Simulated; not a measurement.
Runs of the program on GaAs. Symmetry: P6_3mc, No. 186, hexagonal system. Conventional cell: a = 3.994 Å, b = 3.994 Å, c = 6.586 Å, α = 90.00°, β = 90.00°, γ = 120.00°. As (site symmetry 3m) is surrounded by 4 Ga at 2.45 to 2.46 Å. Ga (site symmetry 3m) is surrounded by 4 As at 2.45 to 2.46 Å. Measurements of this composition are mostly on another form, of space group No. 216.

```tsv
cell	gap on the mesh (eV)	pressure (GPa)
relaxed to 20 GPa	0.97	20.0
relaxed to 30 GPa	(a)	30.0
relaxed to 10 GPa	(b)	10.0
relaxed to 5 GPa	0.79	5.0
relaxed	0.43	0.0
```

Alike in all rows: task relaxation of cell and atoms; level PBEsol; potentials or basis all-electron LAPW, scalar-relativistic; no spin polarisation; k mesh 8 × 8 × 4; smearing fermi-dirac 0.05 eV; basis error allowed 0.002 eV/atom.

Q: Estimate the missing entries.

A: (a) 0.86; (b) 0.93.

A k mesh can miss the band edges, and the runs leave out spin-orbit coupling on As, Ga.

Runs at the PBE level aren't shown here.

Run times: 5 timed runs behind this (PBEsol cell relaxation; inputs of 4 atoms) needed 80 s to 2.9 min of wall time each (median 2.3 min), on 2 threads of Arm Neoverse V1. The hosts were shared, and the program was a development build.
